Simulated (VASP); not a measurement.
The system is MgSe.

```
Mg Se
1.0
     0.00000    2.72550    2.72550
     2.72550    0.00000    2.72550
     2.72550    2.72550    0.00000
Mg Se
1 1
Cartesian
  0.0000 0.0000 0.0000
  2.7255 2.7255 2.7255
```

```yaml
Program: VASP 6.6.1
Task: relaxation of cell and atoms
Functional: PBE
Potentials_or_basis: VASP PAW PBE potentials, release 64 (Mg, Se)
Cutoff: 520 eV
k_mesh: 8 × 8 × 8
Occupations: gaussian, width 0.03 eV
Spin: no spin polarisation
```

At the start: pressure 1.9 GPa; volume 20.25 Å³/atom.

**Question.** How do energy, volume and symmetry change on relaxing?

**Answer.** Over 3 steps the energy falls by 3.5 meV/atom and the volume is 20.84 Å³/atom (+3.0 %); space group Fm-3m (No. 225, to 0.05 Å).

Step by step:
| step | energy change (eV) | largest force (eV/Å) | pressure (GPa) | volume (Å³) |
| --- | --- | --- | --- | --- |
| 1 | 0.0000 | 0.0000 | 1.91 | 40.49 |
| 2 | -0.0067 | 0.0000 | -0.34 | 41.92 |
| 3 | -0.0070 | 0.0000 | -0.01 | 41.69 |

Final structure:
```
Mg Se
1.0
     0.00000    2.75208    2.75208
     2.75208    0.00000    2.75208
     2.75208    2.75208    0.00000
Mg Se
1 1
Direct
  0.00000 0.00000 0.00000
  0.50000 0.50000 0.50000
```

The PBE cell relaxation behind this (2 atoms in its input) took 12 s on one MPI rank of AMD EPYC 9R45 (Zen 5). The command was `mpirun -np 1 vasp_std > vasp.out`. The host was shared with other jobs.
